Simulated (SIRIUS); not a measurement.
Runs of SIRIUS 7.12.0 on SiO2. It takes space group P6_322 (No. 182, hexagonal). The conventional cell has a = 5.069 Å, b = 5.069 Å, c = 8.558 Å, α = 90.00°, β = 90.00°, γ = 120.00°. Around Si (site symmetry 3) lie 4 O at 1.60 to 1.61 Å. O (site symmetry 2) is surrounded by 2 Si at 1.61 Å. O (site symmetry 32) has 2 Si at 1.60 Å as nearest neighbours. The cell comes from a database or a generator and needn't be the stable form of this composition.

```tsv
level	gap on the mesh (eV)	pressure (GPa)	largest force (eV/Å)
WC	5.77	2.7	0.17
PW91	(b)	3.6	0.23
AM05	5.79	(a)	0.17
BP86	5.78	4.0	0.23
PBEsol	5.65	2.5	0.18
```

Alike in all rows: task single point; potentials or basis PseudoDojo 0.4.1 PBE standard (scalar relativistic); no spin polarisation; cell as given; k mesh 3 × 3 × 2; cutoff (eV) 1152; smearing fermi-dirac 0.05 eV; the mesh is coarse, so values aren't converged.

**Question.** Fill in the values left out.

**Answer.** (a) 2.8; (b) 5.72.

Caveats: all runs use coarse meshes; the potentials were made for another functional, which shifts forces and pressure.

Runs at the PBE level aren't shown here.

Wall-clock times with 12 atoms in the input: BP86 single point, 41 s; AM05 single point, 43 s; WC single point, 44 s; PW91 single point, 48 s; PBEsol single point, 49 s. They ran on 4 threads of Intel Xeon 6975P-C (Granite Rapids). The times give a sense of scale, and aren't a controlled comparison. The hosts were shared with other jobs.
